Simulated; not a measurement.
ZnCd3S4 (P-43m) from a database of computed structures, relaxed with r2SCAN. It is cubic, P-43m (No. 215); conventional cell a = 5.753 Å, 23.80 Å³ an atom. Zn has 4 S at 2.36 Å; Cd has 4 S at 2.54 Å; S has 1 Zn at 2.36 Å and 3 Cd at 2.54 Å.

```xyz
8
Lattice="5.7532 0.0000 0.0000 0.0000 5.7532 0.0000 0.0000 0.0000 5.7532" Properties=species:S:1:pos:R:3 pbc="T T T"
Zn    0.0000    0.0000    0.0000
Cd    0.0000    2.8766    2.8766
Cd    2.8766    2.8766    0.0000
Cd    2.8766    0.0000    2.8766
S     4.3926    4.3926    1.3605
S     4.3926    1.3605    4.3926
S     1.3605    4.3926    4.3926
S     1.3605    1.3605    1.3605
```

The questions ask for values computed with a PAW code on this geometry. Calculated for a static, non-magnetic cell.

Q: What gap does PBE give, and where are the band edges?

A: With PBE the gap is 1.28 eV and direct, at Γ.

Q: What does PBE+SOC give for the gap (4×4×4 mesh)?

A: The PBE+SOC gap is direct at Γ: 1.26 eV. The gap differs by -0.02 eV from PBE's.

Q: What does r2SCAN give for the gap (4×4×4 mesh)?

A: With r2SCAN the gap is 1.74 eV and direct, at Γ. The gap differs by +0.46 eV from PBE's.

Q: Estimate the gap with HSE06 on 4×4×4.

A: The HSE06 gap is direct at Γ: 2.33 eV. The gap differs by +1.05 eV from PBE's.

Q: What do these levels agree on?

A: r2SCAN covers 44 % of the step from PBE to HSE06. For gaps to 0.1 eV, spin-orbit coupling (up to 0.017 eV on PBE's least or direct gap) can be left out. All these functionals give a gap of the same kind, direct.

Only the levels marked +SOC include spin-orbit coupling.

The meshes of the hybrids are coarse, so their gaps aren't converged to the digits shown.

Run times: 7 timed runs behind this (inputs of 8 atoms) took 6.6 s to 1.8 min of wall time each (median 18 s), on 4 threads of Arm Neoverse V2. Among them: r2SCAN single point, 6.6 s; PBE relaxation, 7.2 s; PBE band structure, 10 s; r2SCAN relaxation, 18 s; HSE06 single point, 1.8 min. Launch command: `dft run input.yaml --threads 4 --pin off --max-ram 5529MiB --backend cpu --events-out ev --progress --plain --runs-dir out`. Each time covers all that its run computed. The hosts were shared with other jobs. The program was a development build.
